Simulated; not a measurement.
Relaxed bulk ScRu:

Space group Pm-3m (No. 221). a = 3.211 Å, b = 3.211 Å, c = 3.211 Å, α = 90.00°, β = 90.00°, γ = 90.00°
```json
{"atom": "Sc", "site": "1b", "symmetry": "m-3m", "x": "0.5000", "y": "0.5000", "z": "0.5000"}
{"atom": "Ru", "site": "1a", "symmetry": "m-3m", "x": "0.0000", "y": "0.0000", "z": "0.0000"}
```

Miller indices refer to the conventional cell of Pm-3m (No. 221), a = 3.211 Å, b = 3.211 Å, c = 3.211 Å, α = 90.00°, β = 90.00°, γ = 90.00°.

The (110) slab of 5 planes, 9.1 Å thick with 15 Å of vacuum as cut; outer planes ScRu (top) and ScRu (bottom).

Theory: DFT PBE, scalar-relativistic, plane waves, PAW. Settings: cutoff 420 eV, Γ-centred mesh 11×8×1 on the computed 10-atom cell, Gaussian smearing of 0.10 eV; no spin polarisation. The cell repeats along c with a dipole correction in the vacuum.

Results for the relaxed slab:

- Surface energy (mean of both faces): 1.80 J/m²
- Work function: 4.07 eV

Relaxation lowers the energy by 0.020 J/m² a face; the largest move is 0.070 Å.

| plane (bottom to top) | atoms | spacing to next, bulk (Å) | relaxed (Å) | change (%) | rumpling (Å) |
| --- | --- | --- | --- | --- | --- |
| 1 | ScRu | 2.270 | 2.207 | -2.8 | 0.024 |
| 2 | ScRu | 2.270 | 2.276 | +0.2 | 0.037 |
| 3 | ScRu | 2.270 | 2.276 | +0.2 | 0.000 |
| 4 | ScRu | 2.270 | 2.207 | -2.8 | 0.037 |
| 5 | ScRu |  |  |  | 0.024 |

Wall-clock times, where recorded: PBE cell relaxation (2 atoms), 4.8 s on 4 threads of Arm Neoverse V1; PBE single point (2 runs, 2 to 10 atoms), 12 s to 2 min each on one thread (processor not recorded); PBE relaxation (10 atoms), 8.9 min on one thread (processor not recorded). This isn't a like-for-like benchmark. Some hosts were shared with other jobs. The program was a development build.
